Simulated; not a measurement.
A plane-wave DFT run (scalar-relativistic PAW potentials unless the input names others): input and command.

```yaml
crystal:
  lattice:
    - [3.810175471, 0.0, -0.0034533113]
    - [0.0, 3.8101770359, 0.0]
    - [-1.9069128933, 0.0, 2.0319894677]
  atoms:
    - { symbol: Pd, position: [0.0, 0.0, 0.0] }
    - { symbol: Pd, position: [0.5, 0.5, 0.0] }
basis:
  ecutwfc: 500
kpoints:
  mp_grid: { grid: [9, 9, 17] }
hamiltonian:
  xc: r2scan
scf:
  occupations: { method: gaussian, width: 0.1 }
  convergence: { dr2_threshold: 1.0e-16 }
  max_iter: 100
output:
  forces: true
  eigenvalues: true
  stress: true
```

```bash
dft run input.yaml --threads 8 --pin off --max-ram 20480MiB --backend cpu --events-out ev --progress --plain --runs-dir out
```

Abridged log:
```
Basis set: ecut = 500 eV, 745 PW (Γ), exchange–correlation on 120×120×96 points (64 copies of the dense FFT grid, shifted against one another)
Bands: 22, of which v1, the nominal top of the filled ones, is band 18 counted from 1 (17 counted from 0)
Symmetry: 8 space group operations
k-points: 385 of 1377
SCF iter   1: F=—  HF=-13971.453471 eV  |F-HF|=—  |Δ(HF+E_count)|=         —  Δρ=2.06e-2  dr2=9.13e-2  dr2_τ=1.96e-2  ethr=1.77e-3  ⟨swp⟩=5.0  Hψ=35471  notcnv=0
SCF iter   2: F=—  HF=-13971.466011 eV  |F-HF|=—  |Δ(HF+E_count)|=   1.25e-2  Δρ=9.02e-3  dr2=8.56e-3  dr2_τ=2.07e-3  ethr=2.54e-4  ⟨swp⟩=1.4  Hψ=11963  notcnv=0
SCF iter   3: F=—  HF=-13971.468552 eV  |F-HF|=—  |Δ(HF+E_count)|=   2.54e-3  Δρ=4.26e-3  dr2=3.88e-3  dr2_τ=1.82e-4  ethr=2.38e-5  ⟨swp⟩=1.0  Hψ=8653  notcnv=0
SCF iter   4: F=—  HF=-13971.468417 eV  |F-HF|=—  |Δ(HF+E_count)|=   1.35e-4  Δρ=8.83e-4  dr2=2.23e-4  dr2_τ=7.82e-6  ethr=1.08e-5  ⟨swp⟩=2.4  Hψ=12262  notcnv=0
SCF iter   5: F=—  HF=-13971.468566 eV  |F-HF|=—  |Δ(HF+E_count)|=   1.49e-4  Δρ=2.89e-4  dr2=1.43e-5  dr2_τ=1.33e-6  ethr=6.19e-7  ⟨swp⟩=2.5  Hψ=14046  notcnv=0
SCF iter   6: F=—  HF=-13971.468581 eV  |F-HF|=—  |Δ(HF+E_count)|=   1.57e-5  Δρ=1.12e-4  dr2=3.05e-6  dr2_τ=9.70e-8  ethr=3.98e-8  ⟨swp⟩=2.1  Hψ=11680  notcnv=0
SCF iter   7: F=—  HF=-13971.468583 eV  |F-HF|=—  |Δ(HF+E_count)|=   1.71e-6  Δρ=2.86e-5  dr2=1.95e-7  dr2_τ=5.39e-9  ethr=8.47e-9  ⟨swp⟩=2.1  Hψ=12408  notcnv=0
SCF iter   8: F=—  HF=-13971.468583 eV  |F-HF|=—  |Δ(HF+E_count)|=   1.28e-7  Δρ=2.77e-6  dr2=1.16e-9  dr2_τ=5.36e-11  ethr=5.42e-10  ⟨swp⟩=2.1  Hψ=13648  notcnv=0
SCF iter   9: F=—  HF=-13971.468583 eV  |F-HF|=—  |Δ(HF+E_count)|=   3.56e-9  Δρ=6.22e-7  dr2=4.70e-11  dr2_τ=4.09e-12  ethr=3.23e-12  ⟨swp⟩=2.0  Hψ=15231  notcnv=0
SCF iter  10: F=—  HF=-13971.468583 eV  |F-HF|=—  |Δ(HF+E_count)|=  1.35e-10  Δρ=1.30e-7  dr2=1.84e-12  dr2_τ=2.64e-13  ethr=1.31e-13 (applied; sched 1.00e-12)  ⟨swp⟩=2.1  Hψ=12950  notcnv=0  defer=2
SCF iter  11: F=—  HF=-13971.468583 eV  |F-HF|=—  |Δ(HF+E_count)|=    0.00e0  Δρ=2.68e-8  dr2=7.75e-14  dr2_τ=1.25e-14  ethr=5.11e-15 (applied; sched 1.00e-12)  ⟨swp⟩=2.1  Hψ=14134  notcnv=0  defer=2
SCF iter  12: F=—  HF=-13971.468583 eV  |F-HF|=—  |Δ(HF+E_count)|=    0.00e0  Δρ=6.16e-9  dr2=5.33e-15  dr2_τ=6.18e-16  ethr=2.15e-16 (applied; sched 1.00e-12)  ⟨swp⟩=2.1  Hψ=12914  notcnv=0  defer=2
SCF iter  13: F=—  HF=-13971.468583 eV  |F-HF|=—  |Δ(HF+E_count)|=  5.46e-12  Δρ=1.51e-9  dr2=4.17e-16  dr2_τ=2.30e-17  ethr=1.48e-17 (applied; sched 1.00e-12)  ⟨swp⟩=2.1  Hψ=12918  notcnv=0  defer=2
SCF iter  14: F=-13971.468583 eV  HF=-13971.468583 eV  |F-HF|=7.28e-12  |Δ(HF+E_count)|=  5.46e-12  Δρ=4.04e-10  dr2=3.00e-17  dr2_τ=2.41e-18  ethr=1.00e-12  ⟨swp⟩=2.3  Hψ=17254  notcnv=0
SCF 1 converged in 14 iterations: F = -13971.468583 eV  dr2 = 3.00e-17
SCF converged after 14 iterations
Free energy (F): -13971.468583 eV
Harris-Foulkes:  -13971.468583 eV  (|F-HF|=7.28e-12)
Internal energy: -13971.444841 eV  (E = F + TS)
E sigma→0 (E₀):  -13971.456712 eV
Entropy (-TS):   -0.023743 eV (-11.871 meV/atom)
Fermi energy:    19.597540 eV
--- Forces (eV/Å), atoms counted from 1 ---
  atom   1  Pd     0.00000000     0.00000000     0.00000000
  atom   2  Pd     0.00000000     0.00000000     0.00000000
--- Stress (GPa, compression-positive) ---
        3.949244       0.000000      -0.035523
        0.000000       3.976478       0.000000
       -0.035523       0.000000       0.008102
  P = ⅓ Tr σ = 2.6446 GPa (26.446 kbar)
```

One setting here is needlessly strict: a threshold far tighter than needed (scf.convergence.dr2_threshold: not typed → 1e-16). It leaves the result as it was and can only cost iterations: the run converged in 14 SCF iterations (reference: 8) with an energy at zero smearing within 0.01 meV/atom of the reference's, pressure 2.64 GPa, largest force 0.000 eV/Å, no gap on the mesh. A reference run from the same start on usual settings converged with pressure 2.64 GPa, largest force 0.000 eV/Å, no gap on the mesh.

The run took 29 s on 8 threads of AMD EPYC (Zen 3) (shared host), peak memory 0.66 GiB.